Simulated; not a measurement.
The system is ZrSeS.

```xyz
3
Lattice="3.7500 0.0000 0.0000 -1.8750 3.2476 0.0000 0.0000 0.0000 6.2348" Properties=species:S:1:pos:R:3 pbc="T T T"
Zr    0.0000    0.0000    0.0780
Se    1.8750    1.0825    4.6972
S     0.0000    2.1651    1.4596
```

The cell comes from a database or a generator and needn't be the stable form of this composition.

Base run:

* Program: an electronic-structure code
* Functional: LDA
* Potentials or basis: all-electron LAPW, scalar-relativistic
* Cutoff: 212 eV
* Density cutoff: 848 eV
* Basis error allowed: 0.002 eV/atom
* k mesh: 8 × 8 × 5
* Occupations: fermi-dirac, width 0.05 eV
* Spin: no spin polarisation

Its results: band gap on the k mesh 0.61 eV, indirect (least direct gap 1.18 eV); pressure -4.4 GPa; largest force 0.329 eV/Å.

**Question.** The run is repeated on the same cell with these changes: functional from LDA to r2SCAN. What comes out?

**Answer.** Band gap on the k mesh 1.02 eV, indirect (least direct gap 1.58 eV); pressure 0.0 GPa; largest force 0.021 eV/Å.

r2SCAN gives the wider gap, since meta-GGAs in the generalised Kohn-Sham scheme recover part of the derivative discontinuity.

Not every run made on this cell is shown here.

Wall times with 3 atoms in the input: LDA band structure, 15 s; r2SCAN band structure, 23 s. They ran on 2 threads of Intel Xeon Platinum 8488C (Sapphire Rapids). This isn't a like-for-like benchmark. The hosts were shared, and the program was a development build.
